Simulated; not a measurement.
RbScS2: strain and displacement

```xyz
4
Lattice="1.9149 1.1056 7.5520 -1.9149 1.1056 7.5520 0.0000 -2.2112 7.5520" Properties=species:S:1:pos:R:3 pbc="T T T"
Rb    0.0000    0.0000    0.0000
Sc    0.0000    0.0000   11.3280
S     0.0000    0.0000    5.1681
S     0.0000    0.0000   17.4879
```

Atom numbers follow the list: Rb1, Sc2, S3, S4.

The cell is a measured one (Crystallography Open Database entry 2020008); the temperature and pressure of the measurement aren't taken into account, and nothing was relaxed.

Computed with DFT, PBEsol, all-electron PAW with datasets made for the crystal, scalar-relativistic.

Numerical set-up: a Γ-centred 9×9×9 k mesh, Fermi–Dirac smearing of 0.01 eV, cutoff 240 eV (chosen by the program for this cell), no spin polarisation.

The unchanged cell is at -1.17 GPa.

Semilocal functionals give too small gaps.

x, y and z are the Cartesian axes of the cell as listed; fractional coordinates follow a strain, and an engineering shear is twice the off-diagonal strain component.

Vzz stands for the principal value of largest size of the field-gradient tensor, whatever its axis.

Spin–orbit coupling is left out, which moves gradients at and beside heavy atoms by some per cent and at worst by a factor of two.

Task: With this change (equal xy, yz and zx engineering shear strains of -2 %), what becomes of the energy and stress and forces and field gradients and gap?

Result: Energy change +4 meV/atom; stress change (xx, yy, zz, yz, xz, xy) 0.37, -0.13, 0.14, 0.88, 1.14, 0.93 GPa, compression positive; change of the force on S3 (0.102, 0.092, 0.011) eV/Å; Vzz in 10²¹ V/m²: Rb1 -8.36 → -8.47 (η = 0.12), Sc2 0.55 → -1.73 (η = 0.37), S3 -0.36 → -1.04 (η = 0.30); gap on the k mesh 1.67 → 1.62 eV.

With equal xy, yz and zx engineering shear strains of -1 %: energy change +1 meV/atom; stress change (xx, yy, zz, yz, xz, xy) 0.15, -0.09, 0.04, 0.43, 0.55, 0.45 GPa, compression positive; change of the force on S3 (0.049, 0.044, 0.003) eV/Å; Vzz in 10²¹ V/m²: Rb1 -8.36 → -8.39 (η = 0.06), Sc2 0.55 → -0.92 (η = 0.72), S3 -0.36 → -0.59 (η = 0.44); gap on the k mesh 1.67 → 1.64 eV.

With equal xy, yz and zx engineering shear strains of +1 %: energy change +1 meV/atom; stress change (xx, yy, zz, yz, xz, xy) -0.08, 0.13, 0.03, -0.42, -0.52, -0.43 GPa, compression positive; change of the force on S4 (0.046, 0.042, -0.003) eV/Å; Vzz in 10²¹ V/m²: Rb1 -8.36 → -8.38 (η = 0.07), Sc2 0.55 → 0.95 (η = 0.42), S3 -0.36 → 0.54 (η = 0.80); gap on the k mesh 1.67 → 1.65 eV.

Task: With this change (equal xy, yz and zx engineering shear strains of +2 %), what becomes of the energy and stress and forces and field gradients and gap?

Result: Energy change +4 meV/atom; stress change (xx, yy, zz, yz, xz, xy) -0.09, 0.32, 0.14, -0.82, -1.01, -0.84 GPa, compression positive; change of the force on S3 (-0.090, -0.081, 0.010) eV/Å; Vzz in 10²¹ V/m²: Rb1 -8.36 → -8.45 (η = 0.13), Sc2 0.55 → 1.67 (η = 0.28), S3 -0.36 → 0.97 (η = 0.42); gap on the k mesh 1.67 → 1.63 eV.

Time and hardware: 5 timed runs behind this (inputs of 4 atoms) took 38 s to 2.5 min of wall time each (median 2 min), on one thread of Arm Neoverse V2. Launch command: `dft run input.yaml --threads 1 --pin off --max-ram 4096MiB --backend cpu --events-out ev --progress --plain --runs-dir out`. The hosts were shared with other jobs. The program was a development build.
